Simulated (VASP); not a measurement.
# AlPt (P2_13) in VASP: settings compared

Aim: see how the results for AlPt move with the level of theory and the settings. Levels: PBEsol, PBEsol+U. Tasks: single point.

All numbers are computed with VASP 6.6.1; they aren't measurements. Logs are shortened: lines on timing, memory, paths and dates and some standing lists are left out, and cuts for length are marked.

### 1 The structure

The structure is cubic, space group P2_13 (No. 198). The conventional cell has a = 4.879 Å, b = 4.879 Å, c = 4.879 Å, α = 90.00°, β = 90.00°, γ = 90.00°. Around Pt (site symmetry 3) lie 7 Al at 2.60 to 2.63 Å. Al (site symmetry 3) is surrounded by 7 Pt at 2.60 to 2.63 Å.

The cell is a database's computed one.

### 2 Single point, PBEsol

INCAR reads:

```
SYSTEM = AlPt
PREC = Accurate
ENCUT = 520
EDIFF = 1E-6
ISMEAR = -1
SIGMA = 0.05
LREAL = .False.
LASPH = .True.
NELM = 60
ALGO = Fast
ISIF = 2
LWAVE = .False.
LCHARG = .False.
GGA = PS
NBANDS = 36
```

KPOINTS reads:

```
Automatic mesh
0
Gamma
  5 5 5
  0 0 0
```

POSCAR reads:

```
AlPt
1.0
    4.8789320700      0.0000000000      0.0000000000
    0.0000000000      4.8789320700      0.0000000000
    0.0000000000      0.0000000000      4.8789320700
Pt Al
4 4
Direct
    0.8449369400      0.6550630600      0.3449369400
    0.6550630600      0.3449369400      0.8449369400
    0.3449369400      0.8449369400      0.6550630600
    0.1550630600      0.1550630600      0.1550630600
    0.1559679000      0.3440321000      0.6559679000
    0.3440321000      0.6559679000      0.1559679000
    0.6559679000      0.1559679000      0.3440321000
    0.8440321000      0.8440321000      0.8440321000
```

Potentials or basis: VASP PAW PBE potentials, release 64 (Pt, Al).

The run is started by

```sh
$ cat potpaw_PBE.64/Pt/POTCAR potpaw_PBE.64/Al/POTCAR > POTCAR
$ mpirun -np 1 vasp_std > vasp.out
```

OUTCAR:

```text
SYSTEM = AlPt
   PREC = Accurate
   ENCUT = 520
   EDIFF = 1E-6
   ISMEAR = -1
   LREAL = .False.
   LASPH = .True.
   NELM = 60
   ISIF = 2
   GGA = PS

 ion  position               nearest neighbor table
   1  0.845  0.655  0.345-   6 2.60   7 2.60   8 2.60   7 2.61   8 2.61   6 2.61   5 2.63   2 3.02
                             2 3.02   3 3.02   4 3.02   3 3.02   4 3.02
   2  0.655  0.345  0.845-   5 2.60   7 2.60   8 2.60   5 2.61   7 2.61   8 2.61   6 2.63   1 3.02
                             1 3.02   3 3.02   3 3.02   4 3.02   4 3.02
   3  0.345  0.845  0.655-   5 2.60   6 2.60   8 2.60   6 2.61   5 2.61   8 2.61   7 2.63   1 3.02
                             4 3.02   2 3.02   2 3.02   1 3.02   4 3.02
   4  0.155  0.155  0.155-   5 2.60   6 2.60   7 2.60   7 2.61   6 2.61   5 2.61   8 2.63   2 3.02
                             3 3.02   1 3.02   3 3.02   1 3.02   2 3.02
   5  0.156  0.344  0.656-   2 2.60   3 2.60   4 2.60   3 2.61   4 2.61   2 2.61   1 2.63   8 3.02
                             6 3.02   6 3.02   8 3.02   7 3.02   7 3.02
   6  0.344  0.656  0.156-   1 2.60   3 2.60   4 2.60   1 2.61   3 2.61   4 2.61   2 2.63   8 3.02
                             5 3.02   5 3.02   7 3.02   7 3.02   8 3.02
   7  0.656  0.156  0.344-   1 2.60   2 2.60   4 2.60   2 2.61   1 2.61   4 2.61   3 2.63   8 3.02
                             8 3.02   5 3.02   6 3.02   6 3.02   5 3.02
   8  0.844  0.844  0.844-   1 2.60   2 2.60   3 2.60   3 2.61   2 2.61   1 2.61   4 2.63   5 3.02
                             6 3.02   7 3.02   7 3.02   5 3.02   6 3.02

  LATTYP: Found a simple cubic cell.
 ALAT       =     4.8789320700

  Lattice vectors:

 A1 = (   4.8789320700,   0.0000000000,   0.0000000000)
 A2 = (   0.0000000000,   4.8789320700,   0.0000000000)
 A3 = (   0.0000000000,   0.0000000000,   4.8789320700)

Analysis of symmetry for initial positions (statically):
=====================================================================
 Subroutine PRICEL returns:
 Original cell was already a primitive cell.

 Routine SETGRP: Setting up the symmetry group for a
 simple cubic supercell.

 Subroutine GETGRP returns: Found 12 space group operations
 (whereof  3 operations were pure point group operations)
 out of a pool of 48 trial point group operations.

The static configuration has the point symmetry C_3 .
 The point group associated with its full space group is T   .

Analysis of symmetry for dynamics (positions and initial velocities):
=====================================================================
 Subroutine PRICEL returns:
 Original cell was already a primitive cell.

 Routine SETGRP: Setting up the symmetry group for a
 simple cubic supercell.

 Subroutine GETGRP returns: Found 12 space group operations
 (whereof  3 operations were pure point group operations)
 out of a pool of 48 trial point group operations.

The dynamic configuration has the point symmetry C_3 .
 The point group associated with its full space group is T   .

 Subroutine INISYM returns: Found 12 space group operations
 (whereof  3 operations are pure point group operations),
 and found     1 'primitive' translations

----------------------------------------------------------------------------------------

                                     Primitive cell

  volume of cell :     116.1380

  direct lattice vectors                    reciprocal lattice vectors
     4.878932070  0.000000000  0.000000000     0.204962886  0.000000000  0.000000000
     0.000000000  4.878932070  0.000000000     0.000000000  0.204962886  0.000000000
     0.000000000  0.000000000  4.878932070     0.000000000  0.000000000  0.204962886

  length of vectors
     4.878932070  4.878932070  4.878932070     0.204962886  0.204962886  0.204962886

  position of ions in fractional coordinates (direct lattice)
     0.844936940  0.655063060  0.344936940
     0.655063060  0.344936940  0.844936940
     0.344936940  0.844936940  0.655063060
     0.155063060  0.155063060  0.155063060
     0.155967900  0.344032100  0.655967900
     0.344032100  0.655967900  0.155967900
     0.655967900  0.155967900  0.344032100
     0.844032100  0.844032100  0.844032100

  ion indices of the primitive-cell ions
   primitive index   ion index
                 1           1
                 2           2
                 3           3
                 4           4
                 5           5
                 6           6
                 7           7
                 8           8

----------------------------------------------------------------------------------------

 KPOINTS: Automatic mesh

Automatic generation of k-mesh.
 Grid dimensions read from file:
 generate k-points for:    5    5    5

 Generating k-lattice:

  Cartesian coordinates                     Fractional coordinates (reciprocal lattice)
     0.040992577  0.000000000  0.000000000     0.200000000  0.000000000  0.000000000
     0.000000000  0.040992577  0.000000000     0.000000000  0.200000000  0.000000000
     0.000000000  0.000000000  0.040992577     0.000000000  0.000000000  0.200000000

  Length of vectors
     0.040992577  0.040992577  0.040992577

  Shift w.r.t. Gamma in fractional coordinates (k-lattice)
     0.000000000  0.000000000  0.000000000

 Subroutine IBZKPT returns following result:
 ===========================================

 Found     11 irreducible k-points:

 Following reciprocal coordinates:
            Coordinates               Weight
  0.000000  0.000000  0.000000      1.000000
  0.200000  0.000000  0.000000      6.000000
  0.400000  0.000000  0.000000      6.000000
  0.200000  0.200000  0.000000     12.000000
  0.400000  0.200000  0.000000     12.000000
 -0.200000  0.400000  0.000000     12.000000
  0.400000  0.400000  0.000000     12.000000
  0.200000  0.200000  0.200000      8.000000
  0.400000  0.200000  0.200000     24.000000
  0.400000  0.400000  0.200000     24.000000
  0.400000  0.400000  0.400000      8.000000
   k-points           NKPTS =     11   k-points in BZ     NKDIM =     11   number of bands    NBANDS=     36
   number of dos      NEDOS =    301   number of ions     NIONS =      8
   total plane-waves  NPLWV =  46656
   dimension x,y,z NGX =    36 NGY =   36 NGZ =   36
   dimension x,y,z NGXF=    72 NGYF=   72 NGZF=   72
   ions per type =               4   4
   NGX,Y,Z   is equivalent  to a cutoff of  12.27, 12.27, 12.27 a.u.
   NGXF,Y,Z  is equivalent  to a cutoff of  24.53, 24.53, 24.53 a.u.
 SYSTEM =  AlPt
   PREC   = accura    normal or accurate (medium, high low for compatibility)
   ISTART =      0    job   : 0-new  1-cont  2-samecut
   ICHARG =      2    charge: 1-file 2-atom 10-const
   ISPIN  =      1    spin polarized calculation?
   LNONCOLLINEAR =      F non collinear calculations
   LSORBIT =      F    spin-orbit coupling
   LASPH  =      T    aspherical Exc in radial PAW
   ENCUT  =  520.0 eV  38.22 Ry    6.18 a.u.   9.07  9.07  9.07*2*pi/ulx,y,z
   NELM   =     60;   NELMIN=  2; NELMDL= -5     # of ELM steps
   EDIFF  = 0.1E-05   stopping-criterion for ELM
   LREAL  =      F    real-space projection
   EDIFFG = 0.1E-04   stopping-criterion for IOM
   NSW    =      0    number of steps for IOM
   IBRION =     -1    ionic relax: 0-MD 1-quasi-New 2-CG
   NFREE  =      0    steps in history (QN), initial steepest desc. (CG)
   ISIF   =      2    stress and relaxation
   ISYM   =      2    0-nonsym 1-usesym 2-fastsym
   POTIM  = 0.5000    time-step for ionic-motion
   TEBEG  =    0.0;   TEEND  =   0.0 temperature during run
   PSTRESS=    0.0 pullay stress
   NELECT =      52.0000    total number of electrons
   NUPDOWN=      -1.0000    fix difference up-down
   EMIN   =  10.00;   EMAX   =-10.00  energy-range for DOS
   EFERMI =   0.00;   METHOD = LEGACY
   ISMEAR =    -1;   SIGMA  =   0.05  broadening in eV -4-tet -1-fermi 0-gaus
   EFERMI_NEDOS =   21; number of points for ismear=-14 and -15
   IALGO  =     68    algorithm
   IMIX   =      4    mixing-type and parameters
     AMIX     =   0.40;   BMIX     =  1.00
     AMIX_MAG =   1.60;   BMIX_MAG =  1.00
  volume/ion in A,a.u.               =      14.52        97.97
  Fermi-wavevector in a.u.,A,eV,Ry     =   1.252423  2.366737 21.341614  1.568564
  Thomas-Fermi vector in A             =   2.386324
   LORBIT       =      0    0 simple, 1 ext, 2 COOP (PROOUT), +10 PAW based schemes
   GGA     = PS    functional components
   LHFCALC =     F    Hartree Fock is set to
   AEXX    =    0.0000 exact exchange contribution
   IVDW    =     0    specifies the selected vdW correction
   LEPSILON=     F    determine dielectric tensor
   LRPA    =     F    only Hartree local field effects (RPA)
 non-spin polarized calculation
 RMM-DIIS sequential band-by-band and
  energy-cutoff  :      520.00
  volume of cell :      116.14
 maximum number of plane-waves:      3145
   NGX = 19   NGY = 19   NGZ = 19

 number of electron      51.9999994 magnetization

 Free energy of the ion-electron system (eV)
  ---------------------------------------------------
  ext. energy  EPLUGINS =         0.00000000
  ---------------------------------------------------
  free energy    TOTEN  =       -52.65791583 eV

  energy without entropy =      -52.64658691  energy(sigma->0) =      -52.65225137

 E-fermi :  10.4108     XC(G=0): -12.2701

 val. band max:       10.2708443643   @ k =   0.2000   0.2000   0.2000
 cond. band min:      10.4602004883   @ k =   0.4000   0.4000   0.0000
 fundamental gap:      0.1893561240
 Fermi energy:        10.4108036708

 k-point     1 :       0.0000    0.0000    0.0000
  band No.  band energies     occupation
      1      -0.8345      2.00000
      2       3.4771      2.00000
      3       3.4771      2.00000
      4       3.4771      2.00000
      5       4.9423      2.00000
      6       4.9423      2.00000
[... 28 lines left out ...]
     35      15.5103      0.00000
     36      15.5268      0.00000

 k-point     2 :       0.2000    0.0000    0.0000
  band No.  band energies     occupation
      1      -0.5420      2.00000
      2       2.8427      2.00000
      3       3.5419      2.00000
      4       3.6446      2.00000
      5       4.6542      2.00000
      6       4.8263      2.00000
[... 28 lines left out ...]
     35      15.7754      0.00000
     36      16.7456      0.00000

 k-point     3 :       0.4000    0.0000    0.0000
  band No.  band energies     occupation
      1       0.3017      2.00000
      2       1.5630      2.00000
      3       3.6392      2.00000
      4       3.6976      2.00000
      5       4.4662      2.00000
      6       4.6331      2.00000
[... 28 lines left out ...]
     35      16.0697      0.00000
     36      16.8957      0.00000

 k-point     4 :       0.2000    0.2000    0.0000
  band No.  band energies     occupation
      1      -0.2556      2.00000
      2       2.9386      2.00000
      3       3.0607      2.00000
      4       3.7773      2.00000
      5       4.5672      2.00000
      6       4.6918      2.00000
[... 28 lines left out ...]
     35      16.0819      0.00000
     36      16.2402      0.00000

 k-point     5 :       0.4000    0.2000    0.0000
  band No.  band energies     occupation
      1       0.5674      2.00000
      2       1.7830      2.00000
      3       3.4088      2.00000
      4       3.7586      2.00000
      5       4.3413      2.00000
      6       4.3876      2.00000
[... 148 lines left out ...]
 k-point     9 :       0.4000    0.2000    0.2000
  band No.  band energies     occupation
      1       0.8287      2.00000
      2       2.0093      2.00000
      3       3.3801      2.00000
      4       3.7678      2.00000
      5       3.9455      2.00000
      6       4.4196      2.00000
[... 28 lines left out ...]
     35      16.2400      0.00000
     36      17.1015      0.00000

 k-point    10 :       0.4000    0.4000    0.2000
  band No.  band energies     occupation
      1       1.5630      2.00000
      2       2.5414      2.00000
      3       2.6650      2.00000
      4       3.3585      2.00000
      5       4.1080      2.00000
      6       4.4496      2.00000
[... 28 lines left out ...]
     35      16.5879      0.00000
     36      17.1335      0.00000

 k-point    11 :       0.4000    0.4000    0.4000
  band No.  band energies     occupation
      1       2.2135      2.00000
      2       2.9648      2.00000
      3       3.0243      2.00000
      4       3.0893      2.00000
      5       4.0386      2.00000
      6       4.1683      2.00000
[... 28 lines left out ...]
     35      17.4744      0.00000
     36      17.7842      0.00000

------------------------ aborting loop because EDIFF is reached ----------------------------------------

  FORCE on cell =-STRESS in cart. coord.  units (eV):
  Direction    XX          YY          ZZ          XY          YZ          ZX
  --------------------------------------------------------------------------------------
  -------------------------------------------------------------------------------------
  Total       -0.9671737     -0.9671737     -0.9671737      0.0000000      0.0000000      0.0000000
  in kB      -13.3426083    -13.3426083    -13.3426083      0.0000000      0.0000000      0.0000000
  external PRESSURE =     -13.3426083 kB  Pullay stress =       0.0000000 kB

 VOLUME and BASIS-vectors are now :
 -----------------------------------------------------------------------------
  energy-cutoff  :      520.00
  volume of cell :      116.14
      direct lattice vectors                 reciprocal lattice vectors
     4.878932070  0.000000000  0.000000000     0.204962886  0.000000000  0.000000000
     0.000000000  4.878932070  0.000000000     0.000000000  0.204962886  0.000000000
     0.000000000  0.000000000  4.878932070     0.000000000  0.000000000  0.204962886

 POSITION                                       TOTAL-FORCE (eV/Angst)
 -----------------------------------------------------------------------------------
      4.12239      3.19601      1.68292         0.027487     -0.027487      0.027487
      3.19601      1.68292      4.12239        -0.027487      0.027487      0.027487
      1.68292      4.12239      3.19601         0.027487      0.027487     -0.027487
      0.75654      0.75654      0.75654        -0.027487     -0.027487     -0.027487
      0.76096      1.67851      3.20042        -0.003287      0.003287     -0.003287
      1.67851      3.20042      0.76096         0.003287     -0.003287     -0.003287
      3.20042      0.76096      1.67851        -0.003287     -0.003287      0.003287
      4.11798      4.11798      4.11798         0.003287      0.003287      0.003287
 -----------------------------------------------------------------------------------
    total drift:                                0.000000      0.000000      0.000000

  FREE ENERGIE OF THE ION-ELECTRON SYSTEM (eV)
  ---------------------------------------------------
  free  energy   TOTEN  =       -52.6579158288 eV

  energy  without entropy=      -52.6465869142  energy(sigma->0) =      -52.65225137
```

Run time: 62 s. Hardware: 1 thread of AMD EPYC 7R43 (Zen 3), shared host; peak memory 0.18 GiB.

Results:

| Property | Result |
| --- | --- |
| Free energy | -52.6579 eV |
| Pressure | -1.3 GPa |
| Largest force | 0.048 eV/Å |
| Band gap on the k mesh | none (metal or under the smearing width) |

Forces on the atoms (eV/Å):
```
Pt   0.027 -0.027  0.027
Pt  -0.027  0.027  0.027
Pt   0.027  0.027 -0.027
Pt  -0.027 -0.027 -0.027
Al  -0.003  0.003 -0.003
Al   0.003 -0.003 -0.003
Al  -0.003 -0.003  0.003
Al   0.003  0.003  0.003
```

Caveat: the PAW data sets were made with another functional, which shifts forces and pressure a little. Spin-orbit coupling is left out, which matters for the levels of Pt.

(Continued in part 2 of 2.)
